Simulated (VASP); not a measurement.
# Equation of state: oxides

PBE, VASP 6.6.1. Volumes (times the given one): 0.91, 0.94, 0.97, 1, 1.03, 1.06, 1.09; ENCUT (eV): 840. Cutoff, mesh and other numerical settings are chosen for each system.

| System | Space group | k mesh | Equilibrium volume (Å³/atom) | Bulk modulus (GPa) | Pressure derivative of the modulus | Volume at zero printed pressure (Å³/atom) |
|---|---|---|---|---|---|---|
| TiO₂ | R-3m | 13 × 13 × 13 | 18.044 | 125.8 | 4.3 | 18.034 |
| SnO₂ | P4_2/mnm | 7 × 7 × 11 | 12.630 | 180.6 | 4.8 | 12.626 |
| BaTiO₃ | Amm2 | 9 × 9 × 9 | 13.193 | 159.5 | 4.5 | 13.186 |
| SiO₂ | R32 | 7 × 7 × 7 | 16.373 | 143.0 | 4.0 | 16.365 |
| SiO₂ | P6_222 | 8 × 8 × 6 | 14.045 | 173.6 | 4.0 | 14.038 |

Limits: Every volume keeps the cell's shape and the atoms' fractional positions, so the modulus is that of a clamped cell, stiffer than the relaxed one, above all in layered crystals.

## Input for TiO₂ (R-3m)

INCAR:
```
ALGO = Normal ; EDIFF = 1E-7
EFERMI = MIDGAP ; ENCUT = 840
GGA = PE ; GGA_COMPAT = F
ISIF = 2 ; ISMEAR = 0
KPAR = 8 ; LASPH = T
LCHARG = F ; LREAL = F
LWAVE = F ; NELM = 120
NSW = 0 ; PREC = Accurate
SIGMA = 0.03
```

KPOINTS:
```
Automatic mesh
0
Gamma
  13 13 13
  0 0 0
```

POSCAR.step1:
```
TiO2
1.0
    1.4509919577      0.8377305973      6.7654803154
   -1.4509919577      0.8377305973      6.7654803154
    0.0000000000     -1.6754611947      6.7654803154
Ti O
1 2
Direct
    0.0000000000      0.0000000000      0.0000000000
    0.3795330000      0.3795330000      0.3795330000
    0.6204670000      0.6204670000      0.6204670000
```

POSCAR.step2:
```
TiO2
1.0
    1.4667648451      0.8468370781      6.8390239066
   -1.4667648451      0.8468370781      6.8390239066
    0.0000000000     -1.6936741564      6.8390239066
Ti O
1 2
Direct
    0.0000000000      0.0000000000      0.0000000000
    0.3795330000      0.3795330000      0.3795330000
    0.6204670000      0.6204670000      0.6204670000
```

POSCAR.step3:
```
TiO2
1.0
    1.4822056098      0.8557518077      6.9110189226
   -1.4822056098      0.8557518077      6.9110189226
    0.0000000000     -1.7115036156      6.9110189226
Ti O
1 2
Direct
    0.0000000000      0.0000000000      0.0000000000
    0.3795330000      0.3795330000      0.3795330000
    0.6204670000      0.6204670000      0.6204670000
```

POSCAR.step4:
```
TiO2
1.0
    1.4973312015      0.8644845722      6.9815443949
   -1.4973312015      0.8644845722      6.9815443949
    0.0000000000     -1.7289691445      6.9815443949
Ti O
1 2
Direct
    0.0000000000      0.0000000000      0.0000000000
    0.3795330000      0.3795330000      0.3795330000
    0.6204670000      0.6204670000      0.6204670000
```

POSCAR.step5:
```
TiO2
1.0
    1.5121572271      0.8730443821      7.0506730926
   -1.5121572271      0.8730443821      7.0506730926
    0.0000000000     -1.7460887643      7.0506730926
Ti O
1 2
Direct
    0.0000000000      0.0000000000      0.0000000000
    0.3795330000      0.3795330000      0.3795330000
    0.6204670000      0.6204670000      0.6204670000
```

POSCAR.step6:
```
TiO2
1.0
    1.5266980925      0.8814395546      7.1184721853
   -1.5266980925      0.8814395546      7.1184721853
    0.0000000000     -1.7628791093      7.1184721853
Ti O
1 2
Direct
    0.0000000000      0.0000000000      0.0000000000
    0.3795330000      0.3795330000      0.3795330000
    0.6204670000      0.6204670000      0.6204670000
```

POSCAR.step7:
```
TiO2
1.0
    1.5409671260      0.8896777849      7.1850038190
   -1.5409671260      0.8896777849      7.1850038190
    0.0000000000     -1.7793555700      7.1850038190
Ti O
1 2
Direct
    0.0000000000      0.0000000000      0.0000000000
    0.3795330000      0.3795330000      0.3795330000
    0.6204670000      0.6204670000      0.6204670000
```

Commands (each step's output is kept before the next begins):
```
cat potpaw_PBE.64/Ti_sv/POTCAR potpaw_PBE.64/O/POTCAR > POTCAR
cp POSCAR.step1 POSCAR
mpirun -np 8 vasp_std > vasp.out
cp POSCAR.step2 POSCAR
mpirun -np 8 vasp_std > vasp.out
cp POSCAR.step3 POSCAR
mpirun -np 8 vasp_std > vasp.out
cp POSCAR.step4 POSCAR
mpirun -np 8 vasp_std > vasp.out
cp POSCAR.step5 POSCAR
mpirun -np 8 vasp_std > vasp.out
cp POSCAR.step6 POSCAR
mpirun -np 8 vasp_std > vasp.out
cp POSCAR.step7 POSCAR
mpirun -np 8 vasp_std > vasp.out
```

Run times: 5 timed runs behind this (PBE equation of state; inputs of 3 to 9 atoms) needed 3.5 to 26 min of wall time each (median 5 min), on 4 to 8 MPI ranks of various AMD EPYC and Intel Xeon processors. The hosts were shared, so the times are rough.
